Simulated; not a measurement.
The system is CuCl2.

```
Cu Cl
1.0
    -2.25486    2.25486    6.85990
     2.25486   -2.25486    6.85990
     2.25486    2.25486   -6.85990
Cu Cl
1 2
Cartesian
  0.0000 0.0000 0.0000
  2.2549 0.0000 0.0000
  0.0000 2.2549 0.0000
```

Measurements of this composition are mostly on another form, of space group No. 12.

- Program: an electronic-structure code
- Task: relaxation of cell and atoms
- Functional: r2SCAN
- Potentials or basis: built-in PAW
- Cutoff: 500 eV (not typed: the program's choice for these potentials)
- k mesh: 8 × 8 × 8
- Occupations: fermi-dirac, width 0.05 eV
- Spin: no spin polarisation

At the start: volume 46.50 Å³/atom.

Problem. Where does the relaxation end?

Solution. It ends after 17 steps and the volume is 25.68 Å³/atom (-44.8 %); space group I4/mmm (No. 139, to 0.05 Å).

Step by step:
```csv
step,energy change (eV),largest force (eV/Å),volume (Å³)
1,0.0000,0.0000,139.51
2,-0.0010,0.0000,138.95
3,-0.0014,0.0000,138.31
4,-0.0014,0.0000,138.27
5,-0.0016,0.0000,137.06
6,-0.0021,0.0000,133.63
7,-0.0034,0.0000,127.16
8,-0.0054,0.0000,120.54
9,-0.0088,0.0000,113.74
10,-0.0145,0.0000,106.96
11,-0.0238,0.0000,100.09
12,-0.0382,0.0000,93.24
13,-0.0577,0.0000,86.43
14,-0.0767,0.0000,79.66
15,-0.0793,0.0000,77.93
16,-0.0799,0.0000,77.04
17,-0.0778,0.0000,77.04
```

Final structure:
```
Cu Cl
1.0
    -2.24750    2.24750    3.81269
     2.24750   -2.24750    3.81269
     2.24750    2.24750   -3.81269
Cu Cl
1 2
Direct
  0.00000 0.00000 0.00000
  0.00000 0.50000 0.50000
  0.50000 0.00000 0.50000
```

Caveat: the volume moved by over 15 %; the plane-wave basis is chosen anew once the cell has moved, so the energies of steps on either side of that aren't comparable; an odd number of electrons without spin polarisation forces a metal; a magnetic or distorted state may lie lower; the run has no spin polarisation; the PAW data sets come from PBE, with cores solved anew for the run's functional, which leaves a small shift of forces and pressure.

Time and hardware: a run of the r2SCAN cell relaxation behind this (3 atoms in its input) took 1.8 min of wall time on 2 threads of AMD EPYC 7R43 (Zen 3), with a peak memory of 0.87 GiB. The command was `dft run input.yaml --threads 2 --pin off --max-ram 5632MiB --backend cpu --events-out ev --progress --plain --runs-dir out`. The host was shared with other jobs. The program was a development build.
